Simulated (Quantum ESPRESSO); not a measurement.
The system is SrFeO3.

```
Sr Fe O
1.0
     3.82881    0.00000    0.00000
     0.00000    3.82881    0.00000
     0.00000    0.00000    3.82881
Sr Fe O
1 1 3
Direct
  0.00000 0.00000 0.00000
  0.50000 0.50000 0.50000
  0.50000 0.50000 0.00000
  0.50000 0.00000 0.50000
  0.00000 0.50000 0.50000
```

The cell is a database's computed one.

Base run:

```yaml
Program: Quantum ESPRESSO 7.5
Functional: PBEsol
Potentials_or_basis: PseudoDojo 0.4 SR PBEsol stringent
Cutoff: 1605 eV
Density_cutoff: 6422 eV
k_mesh: 7 × 7 × 7
Occupations: fermi-dirac, width 0.05 eV
Spin: collinear spin, ferromagnetic start
Starting_moments: "[0.0, 3.0, 0.0, 0.0, 0.0] μB"
```

Its results: band gap on the k mesh none (metal or under the smearing width); pressure -4.9 GPa; net moment 3.63 μB per cell; site moments Sr +0.01; Fe +2.78; O +0.17 μB.

Task: The run is repeated on the same cell with these changes: potentials or basis from PseudoDojo 0.4 SR PBEsol stringent to PseudoDojo 0.4.1 SR PBEsol standard; cutoff from 1605 eV to 1225 eV; density cutoff from 6422 eV to 4898 eV. What comes out?

Result: Band gap on the k mesh none (metal or under the smearing width); pressure -4.3 GPa; net moment 3.75 μB per cell; site moments Sr +0.01; Fe +2.86; O +0.17 μB.

Caveats: a cell with one magnetic atom can't hold antiferromagnetic order, which such compounds often take; semilocal functionals often make such compounds metallic where correlation or magnetic order opens a gap, which also shifts bond lengths.

Of two timed runs behind this (PBEsol band structure; inputs of 5 atoms), the shorter took 4.5 min of wall time and the longer 8.4 min, on 2 MPI ranks of Arm Neoverse V1. The hosts were shared with other jobs, which can slow a run.
